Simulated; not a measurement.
## BaBrF squeezed and stretched

A database entry relaxed whole under r2SCAN (P4/nmm):

```
Ba Br F
1.0
     4.52613    0.00000    0.00000
     0.00000    4.52613    0.00000
     0.00000    0.00000    7.46721
Ba Br F
2 2 2
Cartesian
  2.2631 0.0000 1.4205
  0.0000 2.2631 6.0467
  2.2631 0.0000 4.8618
  0.0000 2.2631 2.6054
  0.0000 0.0000 0.0000
  2.2631 2.2631 0.0000
```

The cell was scaled uniformly, its shape held, and the atoms relaxed at each volume with plane-wave PAW DFT (r2SCAN, 500 eV, 6×6×4 Γ-centred mesh, fermi-dirac occupations of width 0.020 eV; no spin, no spin-orbit coupling). One row is withheld.

| volume (Å³/atom) | energy over the lowest (meV/atom) | pressure (GPa) | gap over mesh and path (eV) |
| --- | --- | --- | --- |
| 23.966 | 13.6 | 3.04 | 5.295 |
| 24.476 | 5.8 | 1.90 | 5.335 |
| 24.985 | 1.4 | 0.90 | 5.371 |
| 25.495 | 0.0 | 0.01 | 5.405 |
| 26.005 | ? | ? | ? |
| 26.515 | 4.8 | -1.45 | 5.469 |
| 27.025 | 10.4 | -2.05 | 5.500 |

Q: Fit the pressures of the other rows to the third-order Birch-Murnaghan form.

A: With f = [(V₀/V)^(2/3) − 1]/2 and P = 3B₀f(1 + 2f)^(5/2)[1 + 3(B₀′ − 4)f/2], least squares gives V₀ = 25.50 Å³ an atom, B₀ = 41.4 GPa and B₀′ = 5.4; the rows miss the fit by less than 0.01 GPa. The slope of the energies differs from these pressures by less than 0.05 GPa.

Q: How does the gap move with volume?

A: A parabola in ln(V/V₀) through the other rows has the slope dE_g/d ln V = +1.7 eV at V₀, so by B₀ the gap moves by -41 meV a GPa at this fixed shape: it narrows under pressure.

Q: What does the withheld row hold?

A: The fit gives -0.76 GPa at 26.005 Å³; the run gave -0.77 GPa and 1.2 meV an atom. Its gap is 5.438 eV, against 5.438 eV from the parabola.

Caveats: the shape of the cell was held, so B₀ is an upper bound where the axes differ in stiffness; 0 K, fixed nuclei; the symmetry was kept, and this need not be the phase that is stable at 0 K; one mesh for all volumes; r2SCAN gaps lie as a rule under measured ones; the slope of the gap can be off by tens of per cent, more where shallow d levels or spin-orbit coupling act on the edges; no spin-orbit coupling, which narrows gaps of heavier elements; pressure is positive in compression.

Cost: 8 timed runs behind this (inputs of 6 atoms) needed 39 to 61 s of wall time each (median 53 s), on 2 threads of Arm Neoverse V1. Launch command: `dft run input.yaml --threads 2 --pin off --max-ram 5632MiB --backend cpu --events-out ev --progress --plain --runs-dir out`. The hosts were shared, and the program was a development build.
